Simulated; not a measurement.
**MgSc2S4 — quadrupolar parameters**

The cell is a computed structure from the Materials Project (it need not be an observed phase), atoms as given.

Space group Fd-3m:1 (No. 227); a = 10.6707 Å.

| site | Wyckoff | site symmetry | x | y | z |
| --- | --- | --- | --- | --- | --- |
| Mg | 8b | -43m | 0.0000 | 0.0000 | 0.5000 |
| Sc | 16c | .-3m | 0.6250 | 0.6250 | 0.1250 |
| S | 32e | .3m | 0.3827 | 0.6173 | 0.1173 |

One atom of each set is listed; the run and its k-mesh use a cell of 14 atoms with edges of 7.55, 7.55, 7.55 Å.

All values are calculated (DFT, PBE, plane waves and PAW, scalar-relativistic, 420 eV cutoff, Γ-centred 5×5×5 k-points, Fermi–Dirac smearing 0.02 eV), not measured.

V_zz is the principal component of the electric field gradient with the largest magnitude, η = (V_xx − V_yy)/V_zz and C_Q = eQV_zz/h.

25Mg: I = 5/2, Q = 199.4 mb; ⁴⁵Sc: I = 7/2, Q = -220.0 mb; S-33: I = 3/2, Q = -69.40 mb. Nuclear quadrupole moments: year-2017 set (Pyykkö).

```tsv
site	atoms	first shell	V_zz (10²¹ V/m²)	η	C_Q (MHz)
Mg	2	4 S at 2.45 Å	0.00	–	0
Sc	4	6 S at 2.59 Å	0.099	0.00	-0.529
S	8	1 Mg at 2.45 Å, 3 Sc at 2.59 Å	1.95	0.00	-3.27
```

An axis of threefold or higher order runs through Sc and S, so V_zz lies along it and η is zero. Mg sits on a cubic site, where every gradient vanishes.

Hardware: 1 thread of Arm Neoverse V2 (aarch64; 8 cores open to the job, memory cap 2.5 GiB, no GPU), a shared host with a load of 0.3 a core. Wall time 19 s, CPU time 19 s, peak memory 0.65 GiB.
